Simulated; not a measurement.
**Ag: the effect of functional**

Ag:

```
Ag
1.0
    -1.65565    1.65565    1.65565
     1.65565   -1.65565    1.65565
     1.65565    1.65565   -1.65565
Ag
1
Direct
  0.00000 0.00000 0.00000
```

This isn't the form of Ag at room conditions, which is fcc.

Alike in all runs:

| Property | Result |
| --- | --- |
| Program | unnamed code |
| Task | band structure |
| Potentials or basis | all-electron LAPW, scalar-relativistic |
| Basis error allowed | 0.001 eV/atom |
| k mesh | 11 × 11 × 11 |
| Occupations | fermi-dirac, width 0.05 eV |
| Spin | no spin polarisation |

```csv
functional,cutoff,pressure (GPa)
PBEsol,245 eV (chosen from the basis error),?
LDA,244 eV (chosen from the basis error),-11.5
r2SCAN,244 eV (chosen from the basis error),-3.7
```

Q: What does the run with functional PBEsol give?

A: Pressure -7.3 GPa.

Wall time of the runs: LDA band structure, 4.1 s; PBEsol band structure, 4.2 s; r2SCAN band structure, 5.3 s. They ran on one thread of Arm Neoverse V2. This isn't a like-for-like benchmark. The hosts were shared, and the program was a development build.
